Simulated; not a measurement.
VClO

Computed with an electronic-structure code (plane waves, PAW, 420 eV cutoff): PBE+U (U_eff = 3.2 eV on V 3d), scalar-relativistic, collinear spin, 6×6×2 k-mesh, Gaussian smearing of 0.05 eV; PAW files: the program's generated set soft_2.

```
V Cl O
1.0
     3.37213    0.00000    0.00000
     0.00000    3.80934    0.00000
     0.00000    0.00000    9.18321
V Cl O
2 2 2
Direct
  0.00000 0.50000 0.10179
  0.50000 0.00000 0.89821
  0.50000 0.50000 0.28879
  0.00000 0.00000 0.71121
  0.50000 0.50000 0.96283
  0.00000 0.00000 0.03717
```

The chain of runs began from a cell as deposited in COD, expanded in volume. The relaxation kept the space group but changed the cell's proportions, one axis by 9 % at equal volume, so the results may not describe the measured structure. The database's entry of this formula in the relaxed cell's space group, Pmmn, has axes of 3.300 × 3.780 × 7.910 Å and 16.45 Å³/atom (1975), the relaxed one 3.372 × 3.809 × 9.183 Å and 19.66.

Magnetic state: ferromagnetic, site spin moments V 1.56 μB.

At this volume the pressure is -0.05 GPa.

The cell has space group Pmmn (read at 0.01 Å). In it the stress is -0.07, -0.05, -0.03, 0.00, 0.00, 0.00 GPa and the largest force component 0.002 eV/Å. Each change below starts from this cell, without further relaxation. Stress is in GPa, positive in compression, in the order xx, yy, zz, yz, xz, xy; energies are counted from the cell above.

Problem. What happens when atom 4 (Cl) is moved by 0.08 Å along y?

Solution. The energy changes by 2.7 meV per cell, and the force on it along the shift is -0.068 eV/Å (−F/u = 0.85 eV/Å²). Stress: -0.09, -0.05, -0.05, 0.15, 0.00, 0.00.
```
atom  Fx (eV/Å)      Fy      Fz
  V1      0.000  -0.002  -0.001
  V2      0.000   0.052  -0.009
 Cl3      0.000   0.001   0.000
 Cl4      0.000  -0.068   0.008
  O5      0.000   0.043   0.003
  O6      0.000  -0.025  -0.002
```
In a harmonic crystal the energy would rise by −½F·u = ½ × 0.85 × 0.08² eV = 2.7 meV, which matches.

Problem. A single strain component, atoms carried along, gave the stress -0.76, -0.40, -1.32, 0.00, 0.00, 0.00. Which component, and about how large?

Solution. An engineering strain of 1 % in zz; the energy changes by 5.1 meV per cell.

Problem. All atoms and the cell are disturbed at random:
```
CELL_PARAMETERS angstrom
3.35124 -0.01827 -0.01446
-0.02064 3.76578 -0.03194
-0.03937 -0.07700 9.17752
ATOMIC_POSITIONS crystal
V 0.03040 0.52864 0.12670
V 0.47689 0.00074 0.89455
Cl 0.47964 0.49705 0.29353
Cl 0.02741 0.96059 0.69168
O 0.48087 0.52714 0.96683
O 0.00478 0.98584 0.02671
```
Give the energy change, the stress and the forces.

Solution. 963.7 meV per cell; stress 4.77, -1.65, -1.29, -0.84, 2.74, 0.03 GPa. The gap on the mesh goes from 1.75 eV to 0.86 eV.
| atom | Fx (eV/Å) | Fy | Fz |
| --- | --- | --- | --- |
| V1 | -1.924 | -0.329 | -4.735 |
| V2 | 0.808 | 0.419 | -0.562 |
| Cl3 | 1.583 | -0.084 | 2.186 |
| Cl4 | -0.362 | 0.163 | 0.675 |
| O5 | 0.423 | -1.625 | 0.745 |
| O6 | -0.529 | 1.456 | 1.690 |

Open d and f shells can converge to several self-consistent states; this is the one that the run reached. Site moments are of spin, integrated over atomic spheres. The structure is built of weakly bound layers, and this functional has no dispersion term, so their spacing and all that hangs on it (volume, the soft elastic constants, low modes, dielectric constants) are poorly given.

The chlorine shift probes bond bending: Cl4 bridges two V2 atoms in the xz plane, so a move along y is transverse to both bonds and meets a restoring constant of only 0.85 eV/Å². The force on Cl3, 0.001 eV/Å, shows how little of this motion reaches the facing layer.

The sizeable zz response to stretching along the stacking axis is no measure of interlayer cohesion. With the atoms carried along, the strain also lengthens V–Cl and V–O bonds inside the layers; relaxation would probably shift most of it into the gap between them. In the random distortion, V1 is pushed towards Cl3, and the large opposing forces on the two reflect this compressed bond. The accompanying loss of band gap suggests altered ligand-field splitting and V–ligand hybridisation, though one mixed distortion cannot separate these.

The vanadium moment fits V(III), d², with some spin density outside the atomic sphere. Ferromagnetic order is not thereby shown to be the ground state; VOCl is known to order antiferromagnetically at low temperature.

Run times: 4 timed runs behind this (inputs of 6 atoms) needed 16 to 59 s of wall time each, on 4 threads of Arm Neoverse N1. Launch command: `dft run input.yaml --threads 4 --pin off --max-ram 7168MiB --backend cpu --events-out ev --progress --plain --runs-dir out`. The hosts were shared, and the program was a development build.
